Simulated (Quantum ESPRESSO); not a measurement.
# TiNi (Pm-3m) in Quantum ESPRESSO: equation of state

How stiff is TiNi in PBE, and what volume does it want? The cell is scaled to several volumes.

All numbers are computed with Quantum ESPRESSO 7.5; they aren't measurements. Logs are shortened: lines on timing, memory, paths and dates and some standing lists are left out, and cuts for length are marked.

### Step 1. The structure

It takes space group Pm-3m (No. 221, cubic). The conventional cell has a = 2.988 Å, b = 2.988 Å, c = 2.988 Å, α = 90.00°, β = 90.00°, γ = 90.00°. Ni (site symmetry m-3m) is surrounded by 8 Ti at 2.59 Å. Ti (site symmetry m-3m) has 8 Ni at 2.59 Å as nearest neighbours.

The cell comes from a database or a generator and needn't be the stable form of this composition.

### Step 2. Single point, PBE, collinear spin, ferromagnetic start, 12.54 Å³/atom

Input file pw.in:

```
&CONTROL
  calculation = 'scf'
  prefix = 'pwscf'
  outdir = './tmp'
  pseudo_dir = './pseudo'
  tprnfor = .true.
  tstress = .true.
  disk_io = 'nowf'
/
&SYSTEM
  ibrav = 0
  nat = 2
  ntyp = 2
  ecutwfc = 55
  ecutrho = 440
  nbnd = 25
  occupations = 'smearing'
  smearing = 'fd'
  degauss = 0.00367493
  nspin = 2
  starting_magnetization(1) = 0.0556
  starting_magnetization(2) = 0.0833
/
&ELECTRONS
  conv_thr = 4d-10
  electron_maxstep = 120
  mixing_beta = 0.3
/
ATOMIC_SPECIES
Ni    58.6934 ni_pbe_v1.4.uspp.F.UPF
Ti    47.8670 ti_pbe_v1.4.uspp.F.UPF
CELL_PARAMETERS angstrom
   2.9270680729    0.0000000000    0.0000000000
   0.0000000000    2.9270680729    0.0000000000
   0.0000000000    0.0000000000    2.9270680729
ATOMIC_POSITIONS crystal
Ni     0.0000000000    0.0000000000    0.0000000000
Ti     0.5000000000    0.5000000000    0.5000000000
K_POINTS automatic
9 9 9 0 0 0
```

Potentials or basis: SSSP 1.3 efficiency PBE.

Command:

```bash
$ OMP_NUM_THREADS=1 pw.x -in pw.in > pw.out
```

pw.out:

```text
This program is part of the open-source Quantum ESPRESSO suite
     for quantum simulation of materials; please cite
[... 9 lines left out ...]
     --------------------
     sticks:   dense  smooth     PW     G-vecs:    dense   smooth      PW
     Sum        1085     545    177                26529     9315    1647

     Using Slab Decomposition

     bravais-lattice index     =            0
     lattice parameter (alat)  =       5.5314  a.u.
     unit-cell volume          =     169.2369 (a.u.)^3
     number of atoms/cell      =            2
     number of atomic types    =            2
     number of electrons       =        30.00
     number of Kohn-Sham states=           25
     kinetic-energy cutoff     =      55.0000  Ry
     charge density cutoff     =     440.0000  Ry
     scf convergence threshold =      4.0E-10
     mixing beta               =       0.3000
     number of iterations used =            8  plain     mixing
     Exchange-correlation=  SLA  PW   PBX  PBC
                           (   1   4   3   4   0   0   0)

     celldm(1)=   5.531357  celldm(2)=   0.000000  celldm(3)=   0.000000
     celldm(4)=   0.000000  celldm(5)=   0.000000  celldm(6)=   0.000000

     crystal axes: (cart. coord. in units of alat)
               a(1) = (   1.000000   0.000000   0.000000 )
               a(2) = (   0.000000   1.000000   0.000000 )
               a(3) = (   0.000000   0.000000   1.000000 )

     reciprocal axes: (cart. coord. in units 2 pi/alat)
               b(1) = (  1.000000  0.000000  0.000000 )
               b(2) = (  0.000000  1.000000  0.000000 )
               b(3) = (  0.000000  0.000000  1.000000 )

     PseudoPot. # 1 for Ni read from file:
     ni_pbe_v1.4.uspp.F.UPF
     Pseudo is Ultrasoft + core correction, Zval = 18.0
     Generated by new atomic code, or converted to UPF format
     Using radial grid of  865 points,  6 beta functions with:
                l(1) =   0
                l(2) =   0
                l(3) =   1
                l(4) =   1
                l(5) =   2
                l(6) =   2
     Q(r) pseudized with 10 coefficients,  rinner =    0.980   0.980   0.980
                                                       0.980   0.980

     PseudoPot. # 2 for Ti read from file:
     ti_pbe_v1.4.uspp.F.UPF
     Pseudo is Ultrasoft + core correction, Zval = 12.0
     Generated by new atomic code, or converted to UPF format
     Using radial grid of  851 points,  6 beta functions with:
                l(1) =   0
                l(2) =   0
                l(3) =   1
                l(4) =   1
                l(5) =   2
                l(6) =   2
     Q(r) pseudized with  6 coefficients,  rinner =    1.000   1.000   1.000
                                                       1.000   1.000

     atomic species   valence    mass     pseudopotential
     Ni               18.00    58.69340     Ni( 1.00)
     Ti               12.00    47.86700     Ti( 1.00)

     Starting magnetic structure
     atomic species   magnetization
     Ni              0.056
     Ti              0.083

     48 Sym. Ops., with inversion, found

   Cartesian axes

     site n.     atom                  positions (alat units)
         1        Ni     tau(   1) = (   0.0000000   0.0000000   0.0000000  )
         2        Ti     tau(   2) = (   0.5000000   0.5000000   0.5000000  )

     number of k points=    35  Fermi-Dirac smearing, width (Ry)=  0.0037
                       cart. coord. in units 2pi/alat
        k(    1) = (   0.0000000   0.0000000   0.0000000), wk =   0.0013717
        k(    2) = (   0.0000000   0.0000000   0.1111111), wk =   0.0082305
        k(    3) = (   0.0000000   0.0000000   0.2222222), wk =   0.0082305
        k(    4) = (   0.0000000   0.0000000   0.3333333), wk =   0.0082305
        k(    5) = (   0.0000000   0.0000000   0.4444444), wk =   0.0082305
        k(    6) = (   0.0000000   0.1111111   0.1111111), wk =   0.0164609
[... 27 lines left out ...]
        k(   34) = (   0.3333333   0.4444444   0.4444444), wk =   0.0329218
        k(   35) = (   0.4444444   0.4444444   0.4444444), wk =   0.0109739

     Dense  grid:    26529 G-vectors     FFT dimensions: (  40,  40,  40)

     Smooth grid:     9315 G-vectors     FFT dimensions: (  27,  27,  27)

     Check: negative core charge=   -0.000011
     Generating pointlists ...
     new r_m :   0.3572 (alat units)  1.9760 (a.u.) for type    1
     new r_m :   0.3572 (alat units)  1.9760 (a.u.) for type    2

     Initial potential from superposition of free atoms

     starting charge      27.0000, renormalised to      30.0000

     negative rho (up, down):  7.906E-04 6.690E-04
     Starting wfcs are   23 randomized atomic wfcs +    2 random wfcs

     Self-consistent Calculation

     iteration #  1     ecut=    55.00 Ry     beta= 0.30
     Davidson diagonalization with overlap
     ethr =  1.00E-02,  avg # of iterations =  4.9

     negative rho (up, down):  1.623E-04 1.476E-04

     total energy              =    -443.26684717 Ry
     estimated scf accuracy    <      64.71735636 Ry

     total magnetization       =     0.36 Bohr mag/cell
     absolute magnetization    =     0.36 Bohr mag/cell

     iteration #  2     ecut=    55.00 Ry     beta= 0.30
     Davidson diagonalization with overlap
     ethr =  1.00E-02,  avg # of iterations =  3.0

     negative rho (up, down):  2.060E-04 1.930E-04

     total energy              =    -463.29993636 Ry
     estimated scf accuracy    <      21.90147453 Ry

     total magnetization       =     0.18 Bohr mag/cell
     absolute magnetization    =     0.18 Bohr mag/cell

     iteration #  3     ecut=    55.00 Ry     beta= 0.30
     Davidson diagonalization with overlap
     ethr =  1.00E-02,  avg # of iterations =  2.0

     negative rho (up, down):  2.428E-04 2.715E-04
[... 292 lines left out ...]
     total magnetization       =    -0.00 Bohr mag/cell
     absolute magnetization    =     0.00 Bohr mag/cell

     iteration # 28     ecut=    55.00 Ry     beta= 0.30
     Davidson diagonalization with overlap
     ethr =  9.84E-12,  avg # of iterations =  1.9

     negative rho (up, down):  3.161E-04 3.154E-04

     total energy              =    -462.57520842 Ry
     estimated scf accuracy    <          5.2E-10 Ry

     total magnetization       =    -0.00 Bohr mag/cell
     absolute magnetization    =     0.00 Bohr mag/cell

     iteration # 29     ecut=    55.00 Ry     beta= 0.30
     Davidson diagonalization with overlap
     ethr =  1.72E-12,  avg # of iterations =  2.0

     negative rho (up, down):  3.160E-04 3.155E-04

     Magnetic moment per site  (integrated on atomic sphere of radius R)
     atom   1 (R=0.357)  charge= 16.9269  magn= -0.0002
     atom   2 (R=0.357)  charge=  9.9649  magn= -0.0003

     End of self-consistent calculation

 ------ SPIN UP ------------

          k = 0.0000 0.0000 0.0000 (  1189 PWs)   bands (ev):

   -86.0981 -46.4882 -46.4882 -46.4882 -39.3769 -15.4687 -15.4687 -15.4687
     9.4974  13.3742  13.3742  15.4795  15.4795  15.4795  18.1278  18.1278
    20.4754  20.4754  20.4754  26.7289  26.7289  26.7289  33.4406  33.4406
    37.5584

          k = 0.0000 0.0000 0.1111 (  1185 PWs)   bands (ev):

   -86.0980 -46.4906 -46.4880 -46.4880 -39.3718 -15.5133 -15.4655 -15.4655
     9.7530  13.4790  13.4857  15.4619  15.4619  15.5156  18.0142  18.1700
    20.1317  20.1317  20.4306  25.6243  27.3205  27.3205  33.2658  34.0859
    38.3758

          k = 0.0000 0.0000 0.2222 (  1165 PWs)   bands (ev):

   -86.0977 -46.4966 -46.4875 -46.4875 -39.3587 -15.6248 -15.4574 -15.4574
    10.4849  13.7517  13.7746  15.4222  15.4222  15.6101  17.6937  18.1878
    19.4130  19.4130  20.3139  23.6716  28.7891  28.7891  32.8042  34.5982
    37.6867

          k = 0.0000 0.0000 0.3333 (  1177 PWs)   bands (ev):

   -86.0973 -46.5035 -46.4870 -46.4870 -39.3438 -15.7497 -15.4481 -15.4481
    11.5824  13.9718  14.1915  15.3868  15.3868  15.7236  17.2440  17.8351
    18.7450  18.7450  20.1749  22.2822  30.7229  30.7229  32.2726  34.6595
    37.1390

          k = 0.0000 0.0000 0.4444 (  1169 PWs)   bands (ev):
[... 195 lines left out ...]
          k = 0.3333 0.3333 0.4444 (  1159 PWs)   bands (ev):

   -86.0954 -46.5036 -46.4992 -46.4990 -39.2800 -15.7533 -15.6717 -15.6701
    14.2127  14.2966  14.6354  14.8409  14.8816  15.6282  16.7550  17.1525
    19.7890  20.3781  22.3820  23.9195  26.1566  27.2487  28.9945  29.8793
    31.6728

          k = 0.3333 0.4444 0.4444 (  1147 PWs)   bands (ev):

   -86.0952 -46.5031 -46.5030 -46.4987 -39.2718 -15.7444 -15.7438 -15.6630
    14.2864  14.3677  14.5659  14.6487  15.5832  15.5864  16.5301  16.7908
    20.1213  20.8362  23.3813  24.3166  25.2320  26.8471  28.3611  30.0352
    30.2563

          k = 0.4444 0.4444 0.4444 (  1145 PWs)   bands (ev):

   -86.0949 -46.5027 -46.5026 -46.5026 -39.2634 -15.7363 -15.7359 -15.7359
    14.4832  14.5962  14.5962  15.2199  15.2363  15.2363  16.4371  16.4371
    20.8724  20.8724  24.4097  24.8800  25.9372  25.9372  28.2875  28.2875
    28.9462

 ------ SPIN DOWN ----------

          k = 0.0000 0.0000 0.0000 (  1189 PWs)   bands (ev):

   -86.0983 -46.4884 -46.4884 -46.4884 -39.3773 -15.4691 -15.4691 -15.4691
     9.4971  13.3738  13.3738  15.4794  15.4794  15.4794  18.1273  18.1273
    20.4750  20.4750  20.4750  26.7286  26.7286  26.7286  33.4402  33.4402
    37.5580

          k = 0.0000 0.0000 0.1111 (  1185 PWs)   bands (ev):

   -86.0982 -46.4908 -46.4882 -46.4882 -39.3722 -15.5136 -15.4659 -15.4659
     9.7527  13.4787  13.4854  15.4617  15.4617  15.5154  18.0137  18.1696
    20.1314  20.1314  20.4302  25.6239  27.3202  27.3202  33.2655  34.0855
    38.3754

          k = 0.0000 0.0000 0.2222 (  1165 PWs)   bands (ev):

   -86.0979 -46.4968 -46.4877 -46.4877 -39.3591 -15.6252 -15.4578 -15.4578
    10.4846  13.7513  13.7743  15.4220  15.4220  15.6099  17.6932  18.1874
    19.4127  19.4127  20.3135  23.6712  28.7887  28.7887  32.8038  34.5978
    37.6862

          k = 0.0000 0.0000 0.3333 (  1177 PWs)   bands (ev):

   -86.0975 -46.5037 -46.4871 -46.4871 -39.3442 -15.7501 -15.4485 -15.4485
    11.5820  13.9714  14.1912  15.3867  15.3867  15.7235  17.2435  17.8347
    18.7447  18.7447  20.1746  22.2818  30.7225  30.7225  32.2723  34.6591
    37.1385

          k = 0.0000 0.0000 0.4444 (  1169 PWs)   bands (ev):
[... 195 lines left out ...]
          k = 0.3333 0.3333 0.4444 (  1159 PWs)   bands (ev):

   -86.0956 -46.5038 -46.4994 -46.4992 -39.2804 -15.7537 -15.6721 -15.6705
    14.2124  14.2963  14.6352  14.8406  14.8813  15.6279  16.7547  17.1522
    19.7886  20.3776  22.3817  23.9191  26.1563  27.2483  28.9941  29.8790
    31.6724

          k = 0.3333 0.4444 0.4444 (  1147 PWs)   bands (ev):

   -86.0954 -46.5033 -46.5032 -46.4989 -39.2722 -15.7448 -15.7442 -15.6634
    14.2861  14.3675  14.5657  14.6485  15.5829  15.5860  16.5298  16.7905
    20.1208  20.8357  23.3810  24.3162  25.2318  26.8466  28.3608  30.0348
    30.2559

          k = 0.4444 0.4444 0.4444 (  1145 PWs)   bands (ev):

   -86.0952 -46.5029 -46.5028 -46.5028 -39.2638 -15.7367 -15.7363 -15.7363
    14.4830  14.5960  14.5960  15.2195  15.2360  15.2360  16.4368  16.4368
    20.8720  20.8720  24.4094  24.8796  25.9367  25.9367  28.2871  28.2871
    28.9458

     the Fermi energy is    17.6672 ev

!    total energy              =    -462.57520843 Ry
     estimated scf accuracy    <          1.9E-10 Ry
     smearing contrib. (-TS)   =      -0.00201546 Ry
     internal energy E=F+TS    =    -462.57319296 Ry

     The total energy is F=E-TS. E is the sum of the following terms:
     one-electron contribution =    -246.12730247 Ry
     hartree contribution      =     139.96075012 Ry
     xc contribution           =     -53.71571727 Ry
     ewald contribution        =    -302.69092334 Ry

     total magnetization       =    -0.00 Bohr mag/cell
     absolute magnetization    =     0.00 Bohr mag/cell

     convergence has been achieved in  29 iterations

     negative rho (up, down):  3.160E-04 3.155E-04

     Forces acting on atoms (cartesian axes, Ry/au):

     atom    1 type  1   force =     0.00000000    0.00000000    0.00000000
     atom    2 type  2   force =     0.00000000    0.00000000    0.00000000

     Total force =     0.000000     Total SCF correction =     0.000000

     Computing stress (Cartesian axis) and pressure

     negative rho (up, down):  3.160E-04 3.155E-04
          total   stress  (Ry/bohr**3)                   (kbar)     P=      159.43
   0.00108378   0.00000000   0.00000000          159.43        0.00        0.00
   0.00000000   0.00108378   0.00000000            0.00      159.43        0.00
   0.00000000   0.00000000   0.00108378            0.00        0.00      159.43

=------------------------------------------------------------------------------=
   JOB DONE.
=------------------------------------------------------------------------------=
```

Run time: 79 s. Hardware: 1 thread of Arm Neoverse V2, shared host; peak memory 0.16 GiB.

What came out:

| Property | Result |
| --- | --- |
| Free energy | -6293.6563 eV |
| Pressure | 15.9 GPa |
| Band gap on the k mesh | none (metal or under the smearing width) |
| Net moment | 0.00 μB per cell |
| Absolute moment | 0.00 μB per cell |
| Valence electrons inside the program's atomic spheres | Ni 16.93; Ti 9.96 |

### Step 3. Single point, PBE, collinear spin, ferromagnetic start, 12.81 Å³/atom

Edit pw.in of step 2 so:

```diff
@@ -32,5 +32,5 @@
 CELL_PARAMETERS angstrom
-   2.9270680729    0.0000000000    0.0000000000
-   0.0000000000    2.9270680729    0.0000000000
-   0.0000000000    0.0000000000    2.9270680729
+   2.9476819075    0.0000000000    0.0000000000
+   0.0000000000    2.9476819075    0.0000000000
+   0.0000000000    0.0000000000    2.9476819075
 ATOMIC_POSITIONS crystal
```

Potentials or basis: SSSP 1.3 efficiency PBE.

Command:

```bash
$ OMP_NUM_THREADS=1 pw.x -in pw.in > pw.out
```

It took 71 s on 1 thread of Arm Neoverse V2, shared host; peak memory 0.16 GiB.

The run converged. Its results:

```
Free energy                                           : -6293.7022 eV
Pressure                                              : 11.4 GPa
Band gap on the k mesh                                : none (metal or under the smearing width)
Net moment                                            : 0.00 μB per cell
Absolute moment                                       : 0.00 μB per cell
Valence electrons inside the program's atomic spheres : Ni 16.94; Ti 9.98
```

### Step 4. Single point, PBE, collinear spin, ferromagnetic start, 13.07 Å³/atom

Edit pw.in of step 3 so:

```diff
@@ -32,5 +32,5 @@
 CELL_PARAMETERS angstrom
-   2.9476819075    0.0000000000    0.0000000000
-   0.0000000000    2.9476819075    0.0000000000
-   0.0000000000    0.0000000000    2.9476819075
+   2.9680113906    0.0000000000    0.0000000000
+   0.0000000000    2.9680113906    0.0000000000
+   0.0000000000    0.0000000000    2.9680113906
 ATOMIC_POSITIONS crystal
```

Command:

```bash
$ OMP_NUM_THREADS=1 pw.x -in pw.in > pw.out
```

Run time: 87 s. Hardware: 1 thread of Arm Neoverse V2, shared host; peak memory 0.16 GiB.

It converged, with:

- Free energy: -6293.7338 eV
- Pressure: 7.3 GPa
- Band gap on the k mesh: none (metal or under the smearing width)
- Net moment: 0.00 μB per cell
- Absolute moment: 0.00 μB per cell
- Valence electrons inside the program's atomic spheres: Ni 16.96; Ti 9.99

### Step 5. Single point, PBE, collinear spin, ferromagnetic start, 13.34 Å³/atom

Edit pw.in of step 4 so:

```diff
@@ -32,5 +32,5 @@
 CELL_PARAMETERS angstrom
-   2.9680113906    0.0000000000    0.0000000000
-   0.0000000000    2.9680113906    0.0000000000
-   0.0000000000    0.0000000000    2.9680113906
+   2.9880661300    0.0000000000    0.0000000000
+   0.0000000000    2.9880661300    0.0000000000
+   0.0000000000    0.0000000000    2.9880661300
 ATOMIC_POSITIONS crystal
```

Command:

```bash
$ OMP_NUM_THREADS=1 pw.x -in pw.in > pw.out
```

Run time: 82 s. Hardware: 1 thread of Arm Neoverse V2, shared host; peak memory 0.16 GiB.

It converged, with:

```
Free energy                                           : -6293.7524 eV
Pressure                                              : 3.7 GPa
Band gap on the k mesh                                : none (metal or under the smearing width)
Net moment                                            : 0.00 μB per cell
Absolute moment                                       : 0.00 μB per cell
Valence electrons inside the program's atomic spheres : Ni 16.98; Ti 10.00
```

### Step 6. Single point, PBE, collinear spin, ferromagnetic start, 13.61 Å³/atom

Edit pw.in of step 5 so:

```diff
@@ -32,5 +32,5 @@
 CELL_PARAMETERS angstrom
-   2.9880661300    0.0000000000    0.0000000000
-   0.0000000000    2.9880661300    0.0000000000
-   0.0000000000    0.0000000000    2.9880661300
+   3.0078552241    0.0000000000    0.0000000000
+   0.0000000000    3.0078552241    0.0000000000
+   0.0000000000    0.0000000000    3.0078552241
 ATOMIC_POSITIONS crystal
```

Potentials or basis: SSSP 1.3 efficiency PBE.

Command:

```bash
$ OMP_NUM_THREADS=1 pw.x -in pw.in > pw.out
```

Run time: 83 s. Hardware: 1 thread of Arm Neoverse V2, shared host; peak memory 0.17 GiB.

The run converged. Its results:

* Free energy: -6293.7594 eV
* Pressure: 0.3 GPa
* Band gap on the k mesh: none (metal or under the smearing width)
* Net moment: 0.00 μB per cell
* Absolute moment: 0.00 μB per cell
* Valence electrons inside the program's atomic spheres: Ni 16.99; Ti 10.01

### Step 7. Single point, PBE, collinear spin, ferromagnetic start, 13.87 Å³/atom

Edit pw.in of step 6 so:

```diff
@@ -32,5 +32,5 @@
 CELL_PARAMETERS angstrom
-   3.0078552241    0.0000000000    0.0000000000
-   0.0000000000    3.0078552241    0.0000000000
-   0.0000000000    0.0000000000    3.0078552241
+   3.0273872988    0.0000000000    0.0000000000
+   0.0000000000    3.0273872988    0.0000000000
+   0.0000000000    0.0000000000    3.0273872988
 ATOMIC_POSITIONS crystal
```

Command:

```bash
$ OMP_NUM_THREADS=1 pw.x -in pw.in > pw.out
```

It took 87 s on 1 thread of Arm Neoverse V2, shared host; peak memory 0.17 GiB.

It converged, with:

- Free energy: -6293.7558 eV
- Pressure: -2.7 GPa
- Band gap on the k mesh: none (metal or under the smearing width)
- Net moment: 0.00 μB per cell
- Absolute moment: 0.00 μB per cell
- Valence electrons inside the program's atomic spheres: Ni 17.01; Ti 10.02

(Part 1 of 2 ends here.)
